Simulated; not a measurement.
**Charge transition levels of the Co on the In site in InP, term by term**

Computed with DFT PBE, scalar-relativistic, plane waves, PAW. Settings: 420 eV cutoff, 2×2×2 k-mesh, shifted by half a step, Gaussian smearing of 0.01 eV, collinear spin.

Host crystal, relaxed:

```
In P
1.0
     4.20628    0.00000    0.00000
    -2.10314    3.64274    0.00000
     0.00000    0.00000    6.90505
In P
2 2
Direct
  0.66667 0.33333 0.50017
  0.33333 0.66667 0.00017
  0.66667 0.33333 0.87483
  0.33333 0.66667 0.37483
```

The Co on the In site was set at (0.667, 0.333, 0.500) of the host cell, in a supercell of 48 sites (1270 Å³), relaxed at fixed cell in each charge q. The host's Kohn–Sham gap is 0.50 eV and its static dielectric constant 14.2 (mean). For each charge: the supercell's free energy over the neutral one with q electrons exchanged at the valence band top, F(q) − F(0) + qE_v; the image-charge term; and the term that aligns the potential far from the defect with the host's.

```json
{"q": "+1", "F(q) − F(0) + qE_v (eV)": "0.022", "image charge (eV)": "0.133", "alignment (eV)": "-0.179"}
{"q": "0", "F(q) − F(0) + qE_v (eV)": "0.000", "image charge (eV)": "0.000", "alignment (eV)": "0.000"}
```

Task: Add the terms and find the levels between neighbouring charges, ε(q/q′) = [A(q′) − A(q)]/(q − q′), with and without the two corrections.

Result: A(q): -0.025 eV for +1, 0.000 eV for 0.
| level | corrected (eV over E_v) | uncorrected (eV) |
| --- | --- | --- |
| (+1/0) | 0.02 | -0.02 |

As a check, a point charge in a simple cubic cell of this volume has q²αe²/(2εL) = 0.133 q² eV (e² = 14.40 eV Å, α = 2.837, L = 10.83 Å); the shape of the real cell and the anisotropy of ε can change it somewhat. The term grows as q², so it pushes donor levels down and acceptor levels up.

Task: Which of these charges is lowest with the Fermi level at the valence band top, at mid-gap and at the conduction band bottom?

Result: The line A(q) + qE_F that lies lowest gives the charge: +1 at E_F = 0.00 eV, 0 at E_F = 0.25 eV, 0 at E_F = 0.50 eV. In charge 0 the cell has partly filled levels, from a carrier spread over the host's bands, a defect level that the small cell broadens into a band, or a degenerate defect level that the symmetric start can't split, so the levels beside it are doubtful. Charges beyond those computed could lie lower near the band edges.

Task: The neutral defect forms at 1.65 eV with atoms taken from and returned to the elements. What are the formation energies at those three Fermi levels, and what share of sites would hold the defect at 1200 K with E_F at mid-gap, if the host still stood at that temperature?

Result: E_f = E_f(0) + A(q) + qE_F = 1.62, 1.65, 1.65 eV. In the dilute limit the share is exp(−E_f/k_BT) = exp(−1.648/0.1034) = 1.2×10⁻⁷, leaving out degeneracy and vibrational entropy. Both elements stand at their elemental potentials, a limit that the host or competing compounds often put out of reach. The small cell and the narrow Kohn–Sham gap leave errors of tenths of an eV or more, which change the share by orders of magnitude.

2 further runs of this set didn't finish or converge.

The corrected (+1/0) level at 0.02 eV can't be told apart from the valence band edge, so the calculation doesn't establish a donor state in the gap. The alignment term, -0.179 eV, slightly outweighs the image-charge term of 0.133 eV, and their small remainder alone carries the level across the edge from -0.02 eV.

Chemically, a deep donor isn't needed for charge balance. Cobalt replacing indium can take the trivalent state, with a d⁶ shell, and so leaves the neutral site isovalent with the host. Ionising it further would require either formal Co⁴⁺ or a hole in the phosphorus-derived valence states. The level's closeness to the band edge would suit the second, but the total energies don't identify where the hole resides.

Cobalt in InP is better known as a deep acceptor, through capture of an electron to form Co²⁺. That transition needs the negative charge state, which isn't among those compared, so the preference for neutral cobalt at mid-gap holds only against +1 and doesn't rule out compensation of donors.

Time and hardware: 6 of the runs behind this needed 5.6 s to 12 min of wall time each (median 39 s), on 1 to 4 threads of Arm Neoverse V1 (where recorded). Among them: PBE single point, 33 s on 4 threads; PBE relaxation (2 runs), 11 to 12 min each on 4 threads. Launch command of the longest: `dft run input.yaml --threads 4 --pin off --max-ram 6144MiB --backend cpu --events-out ev --progress --plain --runs-dir out`. Each time covers all that its run computed. Some machines were shared, and the program was a development build.
